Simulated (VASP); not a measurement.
# HfB (Fm-3m) in VASP: a series of runs, part 2 of 2

VASP 6.6.1. Earlier steps stand in the parts before.

## Step 5: Relaxation of cell and atoms, optB88-vdW

Input file INCAR:

```
AGGAC = 0.0 ; ALGO = Normal
EDIFF = 1E-7 ; EDIFFG = -0.005
ENCUT = 600 ; GGA = BO
IBRION = 2 ; ISIF = 3
ISMEAR = -1 ; LASPH = T
LCHARG = F ; LREAL = F
LUSE_VDW = T ; LWAVE = F
NELM = 80 ; NSW = 40
PARAM1 = 0.1833333333 ; PARAM2 = 0.22
PREC = Accurate ; SIGMA = 0.05
```

Input file KPOINTS:

```
k-points
0
Gamma
  10 10 10
```

Input file POSCAR:

```
HfB
1.0
    0.0000000000      2.3100000000      2.3100000000
    2.3100000000      0.0000000000      2.3100000000
    2.3100000000      2.3100000000      0.0000000000
Hf B
1 1
Direct
    0.5000000000      0.5000000000      0.5000000000
    0.0000000000      0.0000000000      0.0000000000
```

Potentials or basis: VASP PAW PBE potentials, release 64 (Hf_pv, B).

On the command line:

```console
$ cat potpaw_PBE.64/Hf_pv/POTCAR potpaw_PBE.64/B/POTCAR > POTCAR
$ mpirun -np 1 vasp_std > vasp.out
```

OUTCAR:

```text
EDIFF = 1E-7
   EDIFFG = -0.005
   ENCUT = 600
   GGA = BO
   IBRION = 2
   ISIF = 3
   ISMEAR = -1
   LASPH = T
   LREAL = F
   NELM = 80
   NSW = 40
   PREC = Accurate

 ion  position               nearest neighbor table
   1  0.500  0.500  0.500-   2 2.31   2 2.31   2 2.31   2 2.31   2 2.31   2 2.31
   2  0.000  0.000  0.000-   1 2.31   1 2.31   1 2.31   1 2.31   1 2.31   1 2.31

  LATTYP: Found a face centered cubic cell.
 ALAT       =     4.6200000000

  Lattice vectors:

 A1 = (   0.0000000000,   2.3100000000,   2.3100000000)
 A2 = (   2.3100000000,   0.0000000000,   2.3100000000)
 A3 = (   2.3100000000,   2.3100000000,   0.0000000000)

Analysis of symmetry for initial positions (statically):
=====================================================================
 Subroutine PRICEL returns:
 Original cell was already a primitive cell.

[... 381 lines left out ...]
 Fermi energy:         4.1886080386

 k-point     1 :       0.0000    0.0000    0.0000
  band No.  band energies     occupation
      1     -24.9374      2.00000
      2     -24.9374      2.00000
      3     -24.9374      2.00000
      4      -4.8412      2.00000
      5       6.2380      0.00000
      6       6.2380      0.00000
      7       6.2380      0.00000
      8       7.7378      0.00000
      9       7.7378      0.00000
     10       7.7378      0.00000
[... 287 lines left out ...]
 k-point    24 :       0.4000    0.3000    0.0000
  band No.  band energies     occupation
      1     -25.2553      2.00000
      2     -25.0682      2.00000
      3     -25.0552      2.00000
      4      -2.2072      2.00000
      5       2.1376      2.00000
      6       3.6716      1.99994
      7       5.3262      0.00000
      8       6.0645      0.00000
      9       9.6093      0.00000
     10      10.9284      0.00000

 [... further k-points ...]

------------------------ aborting loop because EDIFF is reached ----------------------------------------

  FORCE on cell =-STRESS in cart. coord.  units (eV):
  Direction    XX          YY          ZZ          XY          YZ          ZX
  --------------------------------------------------------------------------------------
  -------------------------------------------------------------------------------------
  Total        0.0092403      0.0092403      0.0092403      0.0000000      0.0000000     -0.0000000
  in kB        0.5234471      0.5234471      0.5234471      0.0000000      0.0000000     -0.0000000
  external PRESSURE =       0.5234471 kB  Pullay stress =       0.0000000 kB
[... 21 lines left out ...]
  energy  without entropy=      -14.1744856117  energy(sigma->0) =      -14.18156241

Total vdW correction in eV:      1.4521239

 reached required accuracy - stopping structural energy minimisation
```

It took 5.7 min on 1 thread of Intel Xeon Platinum 8488C (Sapphire Rapids), shared host; peak memory 0.34 GiB.

Results:

```
Free energy                            : -14.1886 eV
Relaxed volume                         : 14.14 Å³/atom
Relaxed cell                           : a = 3.420 Å, b = 3.420 Å, c = 3.420 Å, α = 60.00°, β = 60.00°, γ = 60.00°
Space group after relaxing (to 0.05 Å) : Fm-3m (No. 225)
Energy gained by relaxing              : 156.6 meV/atom
Ionic steps                            : 17
Pressure after relaxing                : 0.1 GPa
Band gap on the k mesh                 : none (metal or under the smearing width)
```

Step by step:
| step | energy change (eV) | largest force (eV/Å) | pressure (GPa) | volume (Å³) |
| --- | --- | --- | --- | --- |
| 1 | 0.0000 | 0.0000 | 30.89 | 24.65 |
| 2 | 0.1652 | 0.0000 | -22.47 | 34.14 |
| 3 | -0.3128 | 0.0000 | -0.97 | 28.45 |
| 4 | -0.3132 | 0.0000 | -0.14 | 28.31 |
| 5 | -0.3132 | 0.0000 | 0.33 | 28.24 |
| 6 | -0.3132 | 0.0000 | 0.33 | 28.24 |
| 7 | -0.3132 | 0.0000 | 0.30 | 28.24 |
| 8 | -0.3132 | 0.0000 | 0.30 | 28.24 |
| 9 | -0.3132 | 0.0000 | 0.30 | 28.24 |
| 10 | -0.3132 | 0.0000 | 0.30 | 28.24 |
| 11 | -0.3132 | 0.0000 | 0.30 | 28.24 |
| 12 | -0.3132 | 0.0000 | 0.30 | 28.24 |
| 13 | -0.3132 | 0.0000 | 0.30 | 28.24 |
| 14 | -0.3132 | 0.0000 | 0.27 | 28.25 |
| 15 | -0.3132 | 0.0000 | 0.24 | 28.25 |
| 16 | -0.3132 | 0.0000 | 0.18 | 28.26 |
| 17 | -0.3133 | 0.0000 | 0.05 | 28.28 |

Final structure:
```yaml
crystal:
  lattice:
    - [0.00000, 2.41823, 2.41823]
    - [2.41823, 0.00000, 2.41823]
    - [2.41823, 2.41823, 0.00000]
  atoms:
    - { symbol: Hf, position: [0.50000, 0.50000, 0.50000] }
    - { symbol: B, position: [0.00000, 0.00000, 0.00000] }
```

Levels at points of the mesh, in eV from the Fermi level:
```tsv
k point	band 5	band 6	band 7	band 8	band 9	band 10
(0.00, 0.00, 0.00)	2.05	2.05	2.05	3.55	3.55	3.55
(0.50, 0.00, 0.00)	-4.44	-1.14	-1.14	5.56	5.56	6.39
(0.50, 0.50, 0.00)	-1.14	-0.70	1.96	1.96	5.32	6.65
```

Caveat: the PAW data sets were made with another functional, which shifts forces and pressure a little.

## Step 6: Relaxation of cell and atoms, vdW-DF-cx

Input file INCAR:

```
AGGAC = 0.0 ; ALGO = Normal
EDIFF = 1E-7 ; EDIFFG = -0.005
ENCUT = 600 ; GGA = CX
IBRION = 2 ; ISIF = 3
ISMEAR = -1 ; LASPH = T
LCHARG = F ; LREAL = F
LUSE_VDW = T ; LWAVE = F
NELM = 80 ; NSW = 40
PREC = Accurate ; SIGMA = 0.05
```

KPOINTS is that of step 5.

POSCAR is that of step 5.

Potentials or basis: VASP PAW PBE potentials, release 64 (Hf_pv, B).

On the command line:

```console
$ cat potpaw_PBE.64/Hf_pv/POTCAR potpaw_PBE.64/B/POTCAR > POTCAR
$ mpirun -np 1 vasp_std > vasp.out
```

It took 6.6 min on 1 thread of Intel Xeon Platinum 8488C (Sapphire Rapids), shared host; peak memory 0.34 GiB.

It converged, with:

* Free energy: -14.8515 eV
* Relaxed volume: 13.90 Å³/atom
* Relaxed cell: a = 3.400 Å, b = 3.400 Å, c = 3.400 Å, α = 60.00°, β = 60.00°, γ = 60.00°
* Space group after relaxing (to 0.05 Å): Fm-3m (No. 225)
* Energy gained by relaxing: 118.8 meV/atom
* Ionic steps: 17
* Pressure after relaxing: 0.0 GPa
* Band gap on the k mesh: none (metal or under the smearing width)

The path:
```tsv
step	energy change (eV)	largest force (eV/Å)	pressure (GPa)	volume (Å³)
1	0.0000	0.0000	26.80	24.65
2	0.1411	0.0000	-21.32	32.77
3	-0.2373	0.0000	-0.80	27.91
4	-0.2376	0.0000	-0.10	27.80
5	-0.2375	0.0000	0.32	27.74
6	-0.2375	0.0000	0.33	27.74
7	-0.2375	0.0000	0.29	27.74
8	-0.2375	0.0000	0.29	27.74
9	-0.2375	0.0000	0.29	27.74
10	-0.2376	0.0000	0.29	27.74
11	-0.2376	0.0000	0.29	27.74
12	-0.2376	0.0000	0.29	27.74
13	-0.2376	0.0000	0.27	27.74
14	-0.2376	0.0000	0.25	27.75
15	-0.2376	0.0000	0.21	27.75
16	-0.2376	0.0000	0.13	27.77
17	-0.2376	0.0000	-0.02	27.79
```

Final structure:
```xyz
2
Lattice="0.0000 2.4041 2.4041 2.4041 0.0000 2.4041 2.4041 2.4041 0.0000" Properties=species:S:1:pos:R:3 pbc="T T T"
Hf    2.4041    2.4041    2.4041
B     0.0000    0.0000    0.0000
```

Levels at points of the mesh, in eV from the Fermi level:
| k point | band 4 | band 5 | band 6 | band 7 | band 8 | band 9 | band 10 |
| --- | --- | --- | --- | --- | --- | --- | --- |
| (0.00, 0.00, 0.00) | -9.15 | 2.06 | 2.06 | 2.06 | 3.67 | 3.67 | 3.67 |
| (0.50, 0.00, 0.00) | -4.64 | -4.40 | -1.15 | -1.15 | 5.74 | 5.74 | 6.59 |
| (0.50, 0.50, 0.00) | -6.38 | -1.17 | -0.81 | 2.03 | 2.03 | 5.49 | 6.88 |

Caveat: the PAW data sets were made with another functional, which shifts forces and pressure a little.

## Step 7: For comparison

An earlier run on the cell as given: functional PBE; potentials or basis VASP PAW PBE potentials, release 64 (Hf_pv, B); cutoff 520 eV; k mesh 10 × 10 × 10; occupations fermi-dirac, width 0.05 eV; no spin polarisation.

- Pressure: 30.5 GPa
- Band gap on the k mesh: none (metal or under the smearing width)

## Step 8: Overview

| task | level | cell | cutoff (eV) | smearing | gap on the mesh (eV) | pressure (GPa) | relaxed volume (Å³/atom) |
| --- | --- | --- | --- | --- | --- | --- | --- |
| electron localisation function | PBEsol | as given | 520 | gaussian 0.02 eV | none | 24.0 | - |
| relaxation of cell and atoms | r2SCAN | relaxed | 600 | fermi-dirac 0.05 eV | none | 0.0 | 14.04 |
| relaxation of cell and atoms | SCAN | relaxed | 600 | fermi-dirac 0.05 eV | none | 0.0 | 13.81 |
| relaxation of cell and atoms | optB88-vdW | relaxed | 600 | fermi-dirac 0.05 eV | none | 0.1 | 14.14 |
| relaxation of cell and atoms | vdW-DF-cx | relaxed | 600 | fermi-dirac 0.05 eV | none | 0.0 | 13.90 |
| single point | PBE | as given | 520 | fermi-dirac 0.05 eV | none | 30.5 | - |

Alike in all rows: potentials or basis VASP PAW PBE potentials, release 64 (Hf_pv, B); no spin polarisation; k mesh 10 × 10 × 10.

Caveats: the PAW data sets were made with another functional, which shifts forces and pressure a little (some runs); so large a pressure means that the cell lies far from this level's equilibrium, or that cutoff or potentials fall short (some runs); the potentials were made for another functional, which shifts forces and pressure (some runs); the pressure on the cell as given is tens of GPa (some runs).

Absolute energies hang on the potentials; compare differences alone.
